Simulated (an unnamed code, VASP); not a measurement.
AlAs: VASP beside the unnamed code

INCAR

```
  ALGO = Normal
  EDIFF = 1E-7
  ENCUT = 520
  GGA = PS
  ISIF = 2
  ISMEAR = 0
  LASPH = T
  LCHARG = T
  LELF = T
  LREAL = F
  LVHAR = T
  LWAVE = F
  NBANDS = 16
  NELM = 100
  PREC = Accurate
  SIGMA = 0.02
```

The input KPOINTS:

```
k-points
0
Gamma
  9 9 4
```

The input POSCAR:

```
AlAs
1.0
    4.0723158761      0.0000000000      0.0000000000
   -2.0361579380      3.5267290009      0.0000000000
    0.0000000000      0.0000000000      6.8900534033
Al As
2 2
Direct
    0.3333333300      0.6666666700      0.0386895995
    0.6666666700      0.3333333300      0.5386895995
    0.3333333300      0.6666666700      0.3373104005
    0.6666666700      0.3333333300      0.8373104005
```

Input for the unnamed code:

```yaml
crystal:
  lattice:
    - [4.0723158761, 0.0, 0.0]
    - [-2.036157938, 3.5267290009, 0.0]
    - [0.0, 0.0, 6.8900534033]
  atoms:
    - { symbol: Al, position: [0.33333333, 0.66666667, 0.0386895995] }
    - { symbol: Al, position: [0.66666667, 0.33333333, 0.5386895995] }
    - { symbol: As, position: [0.33333333, 0.66666667, 0.3373104005] }
    - { symbol: As, position: [0.66666667, 0.33333333, 0.8373104005] }
basis:
  ecutwfc: 420
kpoints:
  mp_grid: { grid: [9, 9, 4] }
hamiltonian:
  xc: pbesol
scf:
  occupations: { method: gaussian, width: 0.02 }
output:
  forces: true
  stress: true
  eigenvalues: true
```

Alike in both runs: task single point; functional PBEsol; k mesh 9 × 9 × 4; occupations gaussian, width 0.02 eV; no spin polarisation.

```csv
,VASP,unnamed code
version,VASP 6.6.1,unnamed code
potentials or method,"VASP PAW PBE potentials, release 64 (Al, As)","scalar-relativistic, plane waves, PAW"
plane-wave cutoff (eV),520,420
valence electrons in the cell,16,36
```

```tsv
	VASP	unnamed code	unnamed code less VASP
gap on the k mesh at the Fermi level (eV)	0.42	0.44	+0.018
least direct gap on the mesh (eV)	0.51	0.49	-0.017
pressure (GPa)	3.2	2.9	-0.28
largest component of the traceless stress (GPa)	19.44	19.02	-0.420
rms of the force components (eV/Å)	4.194	4.142	-0.0520
```

Atom by atom the forces differ by 0.052 eV/Å (rms over components). The two sets of potentials don't hold the same shells in valence.

Caveats: the PAW data sets were made with another functional, which shifts forces and pressure a little (VASP); an odd mesh through Γ misses points on the zone boundary, where band edges often lie.

How long it took:

|  | VASP | unnamed code |
| --- | --- | --- |
| wall time | not given | 14 s |
| run on | 1 core | 1 thread |
| processor | AMD EPYC 9R45 (Zen 5) | not recorded |
| launch command | `mpirun -np 1 vasp_std > vasp.out` | `dft run input.yaml --threads 1 --pin off --max-ram 1331MiB --backend cpu --events-out ev --progress --plain --runs-dir out` |

Each run was timed once on a host shared with other jobs, which can slow it. A run may also have computed things that aren't shown. The unnamed code was a development build.
